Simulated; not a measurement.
input.yaml for TlBi2

```yaml
crystal:
  lattice:
    - [6.1494724193, 0.0, 0.0]
    - [-3.0747362096, 5.325599335, 0.0]
    - [0.0, 0.0, 3.6558123755]
  atoms:
    - { symbol: Tl, position: [0.0, 0.0, 0.0] }
    - { symbol: Bi, position: [0.6666666667, 0.3333333333, 0.5] }
    - { symbol: Bi, position: [0.3333333333, 0.6666666667, 0.5] }
basis:
  ecutwfc: 420
kpoints:
  mp_grid: { kspacing: 1.4 }
hamiltonian:
  xc: pbe
  dispersion: d3bj
scf:
  occupations: { method: gaussian, width: 0.1 }
  convergence: { dr2_threshold: "1e-7 eV" }
output:
  forces: true
  stress: true
  eigenvalues: true
relax:
  adjacent_minimum: "off"
  f_tol: 0.003
  max_steps: 10
```

Command:

```bash
dft run input.yaml --threads 1 --pin off --max-ram 1331MiB --backend cpu --events-out ev --progress --plain --runs-dir out
```

Output, shortened (HF is the Harris–Foulkes energy, dr2 the density residual in eV):

```text
Warning: output.stress: scf.convergence.dr2_threshold = 1e-7 eV (the SCF's general default) is looser than the 3e-10 eV advised for a printed stress (1e-10 eV for each atom of the cell: 3). What an SCF threshold leaves in a stress goes as its square root …
The last accepted step is kept in <dir> (removed where the run ends without a failure and the disk answers)
Pseudopotential: Tl, paw, valence charge 13, recommended cutoff 420 eV (normal)
Pseudopotential: Bi, paw, valence charge 15, recommended cutoff 420 eV (normal)
Crystal: 3 atoms, lattice volume = 119.726 Å³
Basis set: ecut = 420 eV, 2311 PW (Γ), exchange–correlation on 90×90×50 points (8 copies of the dense FFT grid, shifted against one another)
Bands: 26, of which v1, the nominal top of the filled ones, is band 22 counted from 1 (21 counted from 0)
Symmetry: 24 space group operations
Space group: P6/mmm (ITA 191), of the structure as read, at distance tolerance 4.9e-5 Å
k-points: 2
Initial density: superposition of atomic densities, corrected by the library's trained network
SCF iter   1: HF=-36237.864282 eV  Δρ=9.67e-3  dr2=4.06e-1
SCF iter   2: HF=-36237.807879 eV  Δρ=4.39e-3  dr2=4.75e-2
SCF iter   3: HF=-36237.802478 eV  Δρ=2.48e-3  dr2=1.58e-2
SCF iter   4: HF=-36237.802999 eV  Δρ=2.27e-3  dr2=1.16e-2
SCF iter   5: HF=-36237.801932 eV  Δρ=4.49e-4  dr2=4.28e-4
SCF iter   6: HF=-36237.802026 eV  Δρ=1.31e-4  dr2=3.24e-5
SCF iter   7: HF=-36237.802030 eV  Δρ=1.92e-5  dr2=6.20e-7
SCF iter   8: F=-36237.802031 eV  HF=-36237.802031 eV  Δρ=4.54e-6  dr2=3.04e-8
WARN: dispersion: an atom stands within reach of a switch of its C6 between two reference coordination numbers of its element: through that C6 alone …
SCF 1 converged in 8 iterations: F = -36237.802031 eV  dr2 = 3.04e-8
relax step   1: F+E_penalty+E_count = -36237.80203070 eV  Δ(F+E_penalty+E_count) = +0.000e0 eV  max|allowed force component| = 3.872e-24 eV/Å  Δτ_max = 0.0000 Å  (8 SCF iters, accepted)
SCF converged after 8 iterations
Free energy (F): -36237.802031 eV
E sigma→0 (E₀):  -36237.753395 eV
Entropy (-TS):   -0.097272 eV (-32.424 meV/atom)
Fermi energy:    6.456360 eV
--- Forces (eV/Å), atoms counted from 1 ---
  atom   1  Tl    -0.00000000     0.00000000     0.00000000
  atom   2  Bi    -0.00000000    -0.00000000     0.00000000
  atom   3  Bi     0.00000000     0.00000000     0.00000000
--- Stress (GPa, compression-positive) ---
        1.891599      -0.000000       0.000000
       -0.000000       1.891599       0.000000
        0.000000       0.000000     -15.845604
  P = ⅓ Tr σ = -4.0208 GPa (-40.208 kbar)
```

These settings were drawn at random to show what each does; none of the numbers is a converged property of the crystal.

Wall-clock times with 3 atoms in the input: PBE+D3(BJ) relaxation, 2.5 s; PBE single point, 4.1 s. They ran on one thread (processor not recorded). The times give a sense of scale, and aren't a controlled comparison. The program was a development build.
